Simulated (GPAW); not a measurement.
Runs of GPAW 26.7.0 on TePt. The cell holds a slab with vacuum, 8 atoms: a = 3.963 Å, b = 3.963 Å, c = 25.578 Å, α = 90.00°, β = 90.00°, γ = 120.00°. 

```tsv
task	level	potentials or basis	cell	series job	gap on the mesh (eV)	work function (eV)
relaxation of the atoms	RPBE	the program's PAW data sets (release 1.2.1) made for this functional, pw	atoms relaxed from: the (0 0 1) slab of TePt, cut from the database cell, not relaxed	-	none	(a)
relaxation of the atoms	vdW-DF-cx	GPAW PAW data sets (gpaw-data 1.2.1), pw	atoms relaxed from: the (0 0 1) slab of TePt, cut from the database cell, not relaxed	-	none	4.67
relaxation of the atoms	LDA	the program's PAW data sets (release 1.2.1) made for this functional, pw	atoms relaxed from: the (0 0 1) slab of TePt, cut from the database cell, not relaxed	-	none	4.74
relaxation of the atoms	PBEsol	PAW data sets generated in the run's folder for this functional, pw	atoms relaxed from: the (0 0 1) slab of TePt, cut from the database cell, not relaxed	-	none	4.53
```

Alike in all rows: no spin polarisation; k mesh 5 × 5 × 1; cutoff (eV) 450; smearing fermi-dirac 0.05 eV; the mesh is coarse, so values aren't converged.

Task: Estimate the missing entries.

Result: (a) 4.33.

Caveats: all runs use coarse meshes; the real-space grid changes only in steps as the cell moves; without dispersion, layers of such crystals drift apart on relaxing, which shifts levels and gaps (some runs).

A k mesh can miss the band edges, and the runs leave out spin-orbit coupling on Pt, Te.

A gap of «none» marks a metal or a gap under the smearing width.

Runs at the PBE level aren't shown here.

Wall times with 8 atoms in the input: PBEsol relaxation, 5.1 min; vdW-DF-cx relaxation, 6.6 min; LDA relaxation, 14 min; RPBE relaxation, 19 min. They ran on one thread of Arm Neoverse V2. The times give a sense of scale, and aren't a controlled comparison. The hosts were shared with other jobs.
